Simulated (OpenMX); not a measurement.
# CdS (Greenockite) (P6_3mc) in OpenMX: reference runs

Reference runs on CdS (Greenockite): the cell as given and a disturbed copy, and energy against volume gives the equilibrium volume and stiffness.

Program: OpenMX 3.8.5. These are calculated values, not measurements. Logs are shortened: lines on timing, memory, paths and dates and some standing lists are left out, and cuts for length are marked.

**Experimental background.**

From “Isotope dependence of band-gap energy”, 2008, arxiv:0807.2152, for a bulk crystal of CdS: band gap 2.5809 ± 0.0002 eV.

The results are compared with them further down.

## (1) Starting point

It takes space group P6_3mc (No. 186, hexagonal). The conventional cell has a = 4.150 Å, b = 4.150 Å, c = 6.737 Å, α = 90.00°, β = 90.00°, γ = 120.00°. Cd (site symmetry 3m) is surrounded by 4 S at 2.53 to 2.54 Å. S (site symmetry 3m) has 4 Cd at 2.53 to 2.54 Å as nearest neighbours.

## (2) Single point, PBE

File CdS.dat:

```
System.CurrrentDirectory             ./
System.Name                          CdS
DATA.PATH                            ./DFT_DATA13
level.of.stdout                      1
level.of.fileout                     0
Species.Number                       2
<Definition.of.Atomic.Species
  Cd  Cd7.0-s3p2d2           Cd_PBE13
  S   S7.0-s2p2d1f1          S_PBE13
Definition.of.Atomic.Species>

Atoms.Number                         4
Atoms.SpeciesAndCoordinates.Unit     FRAC
<Atoms.SpeciesAndCoordinates
    1  Cd    0.6666666667    0.3333333333    0.5000000000   6.000  6.000
    2  Cd    0.3333333333    0.6666666667    0.0000000000   6.000  6.000
    3  S     0.6666666667    0.3333333333    0.8750000000   3.000  3.000
    4  S     0.3333333333    0.6666666667    0.3750000000   3.000  3.000
Atoms.SpeciesAndCoordinates>

Atoms.UnitVectors.Unit               Ang
<Atoms.UnitVectors
     4.1500000000    0.0000000000    0.0000000000
    -2.0750000000    3.5940054257    0.0000000000
     0.0000000000    0.0000000000    6.7370000000
Atoms.UnitVectors>

scf.XcType                           GGA-PBE
scf.SpinPolarization                 off
scf.ElectronicTemperature            580.226
scf.energycutoff                     500.0
scf.maxIter                          100
scf.EigenvalueSolver                 band
scf.Kgrid                            7 7 5
scf.Mixing.Type                      rmm-diisk
scf.Init.Mixing.Weight               0.05
scf.Min.Mixing.Weight                0.001
scf.Max.Mixing.Weight                0.3
scf.Mixing.History                   25
scf.Mixing.StartPulay                8
scf.criterion                        1.0e-8
scf.stress.tensor                    on
MD.Type                              nomd
```

Potentials or basis: OpenMX 2013 PBE set, Cd7.0-s3p2d2, S7.0-s2p2d1f1, grid cutoff 500 Ry.

Command:

```console
$ openmx CdS.dat -nt 1 > CdS.std
```

CdS.out:

```text
Required cutoff energy (Ryd) for 3D-grids = 500.0000
      Used cutoff energy (Ryd) for 3D-grids = 492.9775, 492.9775, 493.2351
  Num. of grids of a-, b-, and c-axes = 48, 48, 90

  Num.Grid1.    48
  Num.Grid2.    48
  Num.Grid3.    90

  Cell_Volume =    678.093965930882 (Bohr^3)
  GridVol     =      0.003270129080 (Bohr^3)
  Cell vectors (bohr) of the grid cell (gtv)
    gtv_a =  0.163382559429,  0.000000000000,  0.000000000000
    gtv_b = -0.081691279715,  0.141493447001,  0.000000000000
    gtv_c =  0.000000000000,  0.000000000000,  0.141456488723
    |gtv_a| =  0.163382559429
    |gtv_b| =  0.163382559429
    |gtv_c| =  0.141456488723

***********************************************************

***********************************************************
                  SCF history at MD= 1
***********************************************************

   SCF=   1  NormRD=  1.000000000000  Uele= -14.771298283253
   SCF=   2  NormRD=  1.534863173592  Uele= -14.824756221519
   SCF=   3  NormRD=  1.495729337401  Uele= -14.835583203074
   SCF=   4  NormRD=  0.775778549260  Uele= -15.048859801639
   SCF=   5  NormRD=  0.463640862530  Uele= -15.137832242716
   SCF=   6  NormRD=  0.312222351543  Uele= -15.175654039528
   SCF=   7  NormRD=  0.221909579567  Uele= -15.192992079550
   SCF=   8  NormRD=  0.160388367563  Uele= -15.201827616569
   SCF=   9  NormRD=  0.012522870866  Uele= -15.214274351305
   SCF=  10  NormRD=  0.002510981966  Uele= -15.217928315508
   SCF=  11  NormRD=  0.000852825412  Uele= -15.216077530083
   SCF=  12  NormRD=  0.000036954906  Uele= -15.216220079002
   SCF=  13  NormRD=  0.000004494243  Uele= -15.216204827576
   SCF=  14  NormRD=  0.000001582483  Uele= -15.216204398277
   SCF=  15  NormRD=  0.000000416001  Uele= -15.216204637953
   SCF=  16  NormRD=  0.000000019979  Uele= -15.216204665691
   SCF=  17  NormRD=  0.000000003911  Uele= -15.216204672971

***********************************************************
        Total energy (Hartree) at MD = 1
***********************************************************

  Uele.        -15.216204672971

  Ukin.         86.280643213689
  UH0.       -1208.274591766502
  UH1.           0.029499601428
  Una.         -71.610800558652
  Unl.          -2.741552061548
  Uxc0.        -18.053657538677
  Uxc1.        -18.053657538677
  Ucore.      1104.671563685945
  Uhub.          0.000000000000
  Ucs.           0.000000000000
  Uzs.           0.000000000000
  Uzo.           0.000000000000
  Uef.           0.000000000000
  UvdW           0.000000000000
  Utot.       -127.752552962994

  Note:

  Utot = Ukin+UH0+UH1+Una+Unl+Uxc0+Uxc1+Ucore+Uhub+Ucs+Uzs+Uzo+Uef+UvdW

  Uene:   band energy
  Ukin:   kinetic energy
  UH0:    electric part of screened Coulomb energy
  UH1:    difference electron-electron Coulomb energy
  Una:    neutral atom potential energy
  Unl:    non-local potential energy
  Uxc0:   exchange-correlation energy for alpha spin
  Uxc1:   exchange-correlation energy for beta spin
  Ucore:  core-core Coulomb energy
  Uhub:   LDA+U energy
  Ucs:    constraint energy for spin orientation
  Uzs:    Zeeman term for spin magnetic moment
  Uzo:    Zeeman term for orbital magnetic moment
  Uef:    electric energy by electric field
  UvdW:   semi-empirical vdW energy

  (see also PRB 72, 045121(2005) for the energy contributions)

  Chemical potential (Hartree)      -0.174224916846

***********************************************************
           Eigenvalues (Hartree) of SCF KS-eq.
***********************************************************

   Chemical Potential (Hatree) =  -0.17422491684556
   Number of States            =  35.99999999999994
   Eigenvalues
              Up-spin           Down-spin

   kloop=0
   k1=  -0.42857 k2=  -0.42857 k3=  -0.40000

    1   -0.63492156262862  -0.63492156262862
    2   -0.63377082089334  -0.63377082089334
    3   -0.47699582016017  -0.47699582016017
    4   -0.47544835514718  -0.47544835514718
    5   -0.47538242240094  -0.47538242240094
    6   -0.47296652314502  -0.47296652314502
[... 45 lines left out ...]
   23    0.04994717759429   0.04994717759429
   24    0.09893671451657   0.09893671451657
   [... 54 higher levels ...]

   [... 120 further k-points ...]

   kloop=122
   k1=   0.00000 k2=  -0.00000 k3=   0.00000

    1   -0.65174399272234  -0.65174399272234
    2   -0.63667691639260  -0.63667691639260
    3   -0.48208242230058  -0.48208242230058
    4   -0.48162321806476  -0.48162321806476
    5   -0.48125906332768  -0.48125906332768
    6   -0.47855478398799  -0.47855478398799
[... 16 lines left out ...]
   23    0.05202422993644   0.05202422993644
   24    0.07958253689415   0.07958253689415
   [... 54 higher levels ...]

***********************************************************
                   Mulliken populations
***********************************************************

  Total spin moment (muB)   0.000000000

                    Up spin      Down spin     Sum           Diff
      1   Cd      5.836855890  5.836855890  11.673711780   0.000000000
      2   Cd      5.836855890  5.836855890  11.673711780   0.000000000
      3    S      3.163144110  3.163144110   6.326288220   0.000000000
      4    S      3.163144110  3.163144110   6.326288220   0.000000000

 Sum of MulP: up   =    18.00000 down          =    18.00000
              total=    36.00000 ideal(neutral)=    36.00000

  Decomposed Mulliken populations

    1   Cd          Up spin      Down spin     Sum           Diff
            multiple
  s           0    0.416106455  0.416106455   0.832212910   0.000000000
   sum over m      0.416106455  0.416106455   0.832212910   0.000000000
  s           1    0.000798747  0.000798747   0.001597493   0.000000000
   sum over m      0.000798747  0.000798747   0.001597493   0.000000000
  s           2   -0.004139024 -0.004139024  -0.008278048   0.000000000
   sum over m     -0.004139024 -0.004139024  -0.008278048   0.000000000
   sum over m+mul  0.412766178  0.412766178   0.825532356   0.000000000
  px          0    0.128769942  0.128769942   0.257539885   0.000000000
  py          0    0.128860346  0.128860346   0.257720692   0.000000000
  pz          0    0.126549631  0.126549631   0.253099262   0.000000000
   sum over m      0.384179919  0.384179919   0.768359838   0.000000000
  px          1   -0.005074425 -0.005074425  -0.010148850   0.000000000
  py          1   -0.005063268 -0.005063268  -0.010126536   0.000000000
  pz          1   -0.007538142 -0.007538142  -0.015076285   0.000000000
   sum over m     -0.017675835 -0.017675835  -0.035351671   0.000000000
   sum over m+mul  0.366504084  0.366504084   0.733008168   0.000000000
  d3z^2-r^2   0    0.991460885  0.991460885   1.982921769   0.000000000
  dx^2-y^2    0    0.992554602  0.992554602   1.985109205   0.000000000
  dxy         0    0.992581292  0.992581292   1.985162584   0.000000000
[... 48 lines left out ...]
   sum over m     -0.008008409 -0.008008409  -0.016016817   0.000000000
   sum over m+mul  0.901492173  0.901492173   1.802984346   0.000000000
  px          0    0.750431451  0.750431451   1.500862903   0.000000000
  py          0    0.750401581  0.750401581   1.500803162   0.000000000
  pz          0    0.749027934  0.749027934   1.498055869   0.000000000
   sum over m      2.249860967  2.249860967   4.499721934   0.000000000
  px          1   -0.010778570 -0.010778570  -0.021557140   0.000000000
  py          1   -0.010767372 -0.010767372  -0.021534744   0.000000000
  pz          1   -0.011057265 -0.011057265  -0.022114530   0.000000000
   sum over m     -0.032603207 -0.032603207  -0.065206415   0.000000000
   sum over m+mul  2.217257759  2.217257759   4.434515519   0.000000000
  d3z^2-r^2   0    0.011506654  0.011506654   0.023013309   0.000000000
  dx^2-y^2    0    0.009772587  0.009772587   0.019545174   0.000000000
  dxy         0    0.009771154  0.009771154   0.019542307   0.000000000
  dxz         0    0.008724411  0.008724411   0.017448821   0.000000000
  dyz         0    0.008723318  0.008723318   0.017446635   0.000000000
   sum over m      0.048498124  0.048498124   0.096996247   0.000000000
   sum over m+mul  0.048498124  0.048498124   0.096996247   0.000000000
  f5z^2-3r^2  0   -0.000274066 -0.000274066  -0.000548132   0.000000000
  f5xz^2-xr^2 0   -0.001812626 -0.001812626  -0.003625253   0.000000000
  f5yz^2-yr^2 0   -0.001808463 -0.001808463  -0.003616925   0.000000000
  fzx^2-zy^2  0    0.000804532  0.000804532   0.001609065   0.000000000
  fxyz        0    0.000791124  0.000791124   0.001582247   0.000000000
  fx^3-3*xy^2 0   -0.003229905 -0.003229905  -0.006459811   0.000000000
  f3yx^2-y^3  0    0.001425459  0.001425459   0.002850918   0.000000000
   sum over m     -0.004103946 -0.004103946  -0.008207892   0.000000000
   sum over m+mul -0.004103946 -0.004103946  -0.008207892   0.000000000

    4    S          Up spin      Down spin     Sum           Diff
            multiple
  s           0    0.909500582  0.909500582   1.819001164   0.000000000
   sum over m      0.909500582  0.909500582   1.819001164   0.000000000
  s           1   -0.008008409 -0.008008409  -0.016016817   0.000000000
   sum over m     -0.008008409 -0.008008409  -0.016016817   0.000000000
   sum over m+mul  0.901492173  0.901492173   1.802984346   0.000000000
  px          0    0.750431451  0.750431451   1.500862903   0.000000000
  py          0    0.750401581  0.750401581   1.500803162   0.000000000
  pz          0    0.749027934  0.749027934   1.498055869   0.000000000
   sum over m      2.249860967  2.249860967   4.499721933   0.000000000
  px          1   -0.010778570 -0.010778570  -0.021557140   0.000000000
  py          1   -0.010767372 -0.010767372  -0.021534744   0.000000000
  pz          1   -0.011057265 -0.011057265  -0.022114530   0.000000000
   sum over m     -0.032603207 -0.032603207  -0.065206415   0.000000000
   sum over m+mul  2.217257759  2.217257759   4.434515519   0.000000000
  d3z^2-r^2   0    0.011506654  0.011506654   0.023013309   0.000000000
  dx^2-y^2    0    0.009772587  0.009772587   0.019545174   0.000000000
  dxy         0    0.009771154  0.009771154   0.019542307   0.000000000
  dxz         0    0.008724411  0.008724411   0.017448821   0.000000000
  dyz         0    0.008723318  0.008723318   0.017446635   0.000000000
   sum over m      0.048498124  0.048498124   0.096996247   0.000000000
   sum over m+mul  0.048498124  0.048498124   0.096996247   0.000000000
  f5z^2-3r^2  0   -0.000274066 -0.000274066  -0.000548132   0.000000000
  f5xz^2-xr^2 0   -0.001812627 -0.001812627  -0.003625253   0.000000000
  f5yz^2-yr^2 0   -0.001808463 -0.001808463  -0.003616925   0.000000000
  fzx^2-zy^2  0    0.000804532  0.000804532   0.001609065   0.000000000
  fxyz        0    0.000791123  0.000791123   0.001582247   0.000000000
  fx^3-3*xy^2 0   -0.003229905 -0.003229905  -0.006459811   0.000000000
  f3yx^2-y^3  0    0.001425459  0.001425459   0.002850918   0.000000000
   sum over m     -0.004103946 -0.004103946  -0.008207892   0.000000000
   sum over m+mul -0.004103946 -0.004103946  -0.008207892   0.000000000

***********************************************************
       xyz-coordinates (Ang) and forces (Hartree/Bohr)
***********************************************************

<coordinates.forces
  4
    1    Cd     2.07500   1.19800   3.36850   0.000127734371 -0.000110608871 -0.001540084270
    2    Cd    -0.00000   2.39600   0.00000  -0.000127733710  0.000110608636 -0.001540084269
    3     S     2.07500   1.19800   5.89488   0.000137931567 -0.000116491841  0.001538088912
    4     S    -0.00000   2.39600   2.52637  -0.000137932229  0.000116492077  0.001538088910
coordinates.forces>

***********************************************************
       Fractional coordinates of the final structure
***********************************************************

     1     Cd     0.66666666670000   0.33333333330000   0.50000000000000
     2     Cd     0.33333333330000   0.66666666670000   0.00000000000000
     3      S     0.66666666670000   0.33333333330000   0.87500000000000
     4      S     0.33333333330000   0.66666666670000   0.37500000000000
```

It took 2.5 min on 1 thread of Arm Neoverse V1, shared host; peak memory 1.3 GiB.

Results:

```
Free energy            : -3476.3241 eV
Pressure               : 2.7 GPa
Largest force          : 0.080 eV/Å
Band gap on the k mesh : 1.35 eV, direct
Mulliken charges       : Cd +0.33; S -0.33 e
```

Forces on the atoms (eV/Å):
```
Cd   0.007 -0.006 -0.079
Cd  -0.007  0.006 -0.079
S    0.007 -0.006  0.079
S   -0.007  0.006  0.079
```

Caveat: Mulliken charges move with the basis; the basis of atomic orbitals isn't converged, which shifts pressures, moduli and gaps.

## (3) Single point, PBE (atoms moved at random, drawn with an rms of 0.05 Å)

Changes to CdS.dat since step 2:

```diff
@@ -14,6 +14,6 @@
 <Atoms.SpeciesAndCoordinates
-    1  Cd    0.6666666667    0.3333333333    0.5000000000   6.000  6.000
-    2  Cd    0.3333333333    0.6666666667    0.0000000000   6.000  6.000
-    3  S     0.6666666667    0.3333333333    0.8750000000   3.000  3.000
-    4  S     0.3333333333    0.6666666667    0.3750000000   3.000  3.000
+    1  Cd    0.6523770000    0.3348300000    0.4982200000   6.000  6.000
+    2  Cd    0.3323570000    0.6638290000    0.0023890000   6.000  6.000
+    3  S     0.6625740000    0.3325360000    0.8727730000   3.000  3.000
+    4  S     0.3393890000    0.6704910000    0.3751140000   3.000  3.000
 Atoms.SpeciesAndCoordinates>
```

Potentials or basis: OpenMX 2013 PBE set, Cd7.0-s3p2d2, S7.0-s2p2d1f1, grid cutoff 500 Ry.

Command:

```console
$ openmx CdS.dat -nt 1 > CdS.std
```

Wall time 2.7 min (1 thread of Arm Neoverse V1, shared host); peak memory 1.3 GiB.

It converged, with:

```
Free energy            : -3476.3007 eV
Pressure               : 2.9 GPa
Largest force          : 0.473 eV/Å
Band gap on the k mesh : 1.33 eV, direct
Mulliken charges       : Cd +0.33, +0.32; S -0.32, -0.33 e
```

Forces on the atoms (eV/Å):
```
Cd   0.445 -0.010  0.005
Cd  -0.086  0.042 -0.233
S    0.113 -0.039  0.170
S   -0.469  0.005  0.062
```

Levels at points of the mesh, in eV from the valence-band top:
```tsv
k point	band 14	band 15	band 16	band 17	band 18	band 19	band 20	band 21	band 22	band 23
(0.00, 0.00, 0.00)	-0.87	-0.73	-0.07	-0.03	0.00	1.33	2.92	6.40	6.51	6.85
```

Caveat: Mulliken charges move with the basis; the basis of atomic orbitals isn't converged, which shifts pressures, moduli and gaps.

## (4) Single point, PBE, 24.62 Å³/atom (volume scaled by 0.98)

File CdS.dat:

```
System.CurrrentDirectory             ./
System.Name                          CdS
DATA.PATH                            ./DFT_DATA13
level.of.stdout                      1
level.of.fileout                     0
Species.Number                       2
<Definition.of.Atomic.Species
  Cd  Cd7.0-s3p2d2           Cd_PBE13
  S   S7.0-s2p2d1f1          S_PBE13
Definition.of.Atomic.Species>

Atoms.Number                         4
Atoms.SpeciesAndCoordinates.Unit     FRAC
<Atoms.SpeciesAndCoordinates
    1  Cd    0.6666666667    0.3333333333    0.5000000000   6.000  6.000
    2  Cd    0.3333333333    0.6666666667    0.0000000000   6.000  6.000
    3  S     0.6666666667    0.3333333333    0.8750000000   3.000  3.000
    4  S     0.3333333333    0.6666666667    0.3750000000   3.000  3.000
Atoms.SpeciesAndCoordinates>

Atoms.UnitVectors.Unit               Ang
<Atoms.UnitVectors
     4.1221468118    0.0000000000    0.0000000000
    -2.0610734059    3.5698838571    0.0000000000
     0.0000000000    0.0000000000    6.6917838725
Atoms.UnitVectors>

scf.XcType                           GGA-PBE
scf.SpinPolarization                 off
scf.ElectronicTemperature            580.226
scf.maxIter                          100
scf.EigenvalueSolver                 band
scf.Kgrid                            7 7 5
scf.Mixing.Type                      rmm-diisk
scf.Init.Mixing.Weight               0.05
scf.Min.Mixing.Weight                0.001
scf.Max.Mixing.Weight                0.3
scf.Mixing.History                   25
scf.Mixing.StartPulay                8
scf.criterion                        1.0e-8
MD.Type                              nomd
scf.Ngrid                            48 48 90
scf.energycutoff                     500.0
```

Potentials or basis: OpenMX 2013 PBE set, Cd7.0-s3p2d2, S7.0-s2p2d1f1, fixed grid of 48 × 48 × 90 points.

Command:

```console
$ openmx CdS.dat -nt 1 > CdS.std
```

It took 2.4 min on 1 thread of Arm Neoverse V1, shared host; peak memory 1.3 GiB.

The run converged. Its results:

| Property | Result |
| --- | --- |
| Free energy | -3476.2817 eV |
| Largest force | 0.085 eV/Å |
| Band gap on the k mesh | 1.41 eV, direct |
| Mulliken charges | Cd +0.32; S -0.32 e |

Caveat: Mulliken charges move with the basis; the basis of atomic orbitals isn't converged, which shifts pressures, moduli and gaps.

## (5) Single point, PBE, 25.62 Å³/atom (volume scaled by 1.02)

Changes to CdS.dat since step 4:

```diff
@@ -22,5 +22,5 @@
 <Atoms.UnitVectors
-     4.1221468118    0.0000000000    0.0000000000
-    -2.0610734059    3.5698838571    0.0000000000
-     0.0000000000    0.0000000000    6.6917838725
+     4.1774842447    0.0000000000    0.0000000000
+    -2.0887421223    3.6178074798    0.0000000000
+     0.0000000000    0.0000000000    6.7816171943
 Atoms.UnitVectors>
```

Command:

```console
$ openmx CdS.dat -nt 1 > CdS.std
```

It took 2.3 min on 1 thread of Arm Neoverse V1, shared host; peak memory 1.2 GiB.

Results (log left out):

- Free energy: -3476.3501 eV
- Largest force: 0.075 eV/Å
- Band gap on the k mesh: 1.29 eV, direct
- Mulliken charges: Cd +0.33; S -0.33 e

Caveat: Mulliken charges move with the basis; the basis of atomic orbitals isn't converged, which shifts pressures, moduli and gaps.

## (6) Single point, PBE, 24.12 Å³/atom (volume scaled by 0.96)

Changes to CdS.dat since step 5:

```diff
@@ -22,5 +22,5 @@
 <Atoms.UnitVectors
-     4.1774842447    0.0000000000    0.0000000000
-    -2.0887421223    3.6178074798    0.0000000000
-     0.0000000000    0.0000000000    6.7816171943
+     4.0939120434    0.0000000000    0.0000000000
+    -2.0469560217    3.5454318304    0.0000000000
+     0.0000000000    0.0000000000    6.6459482979
 Atoms.UnitVectors>
```

Potentials or basis: OpenMX 2013 PBE set, Cd7.0-s3p2d2, S7.0-s2p2d1f1, fixed grid of 48 × 48 × 90 points.

Command:

```console
$ openmx CdS.dat -nt 1 > CdS.std
```

Wall time 2.4 min (1 thread of Arm Neoverse V1, shared host); peak memory 1.3 GiB.

Results (log left out):

- Free energy: -3476.2208 eV
- Largest force: 0.089 eV/Å
- Band gap on the k mesh: 1.47 eV, direct
- Mulliken charges: Cd +0.32; S -0.32 e

Caveat: Mulliken charges move with the basis; the basis of atomic orbitals isn't converged, which shifts pressures, moduli and gaps.

(Continued in part 2 of 2.)
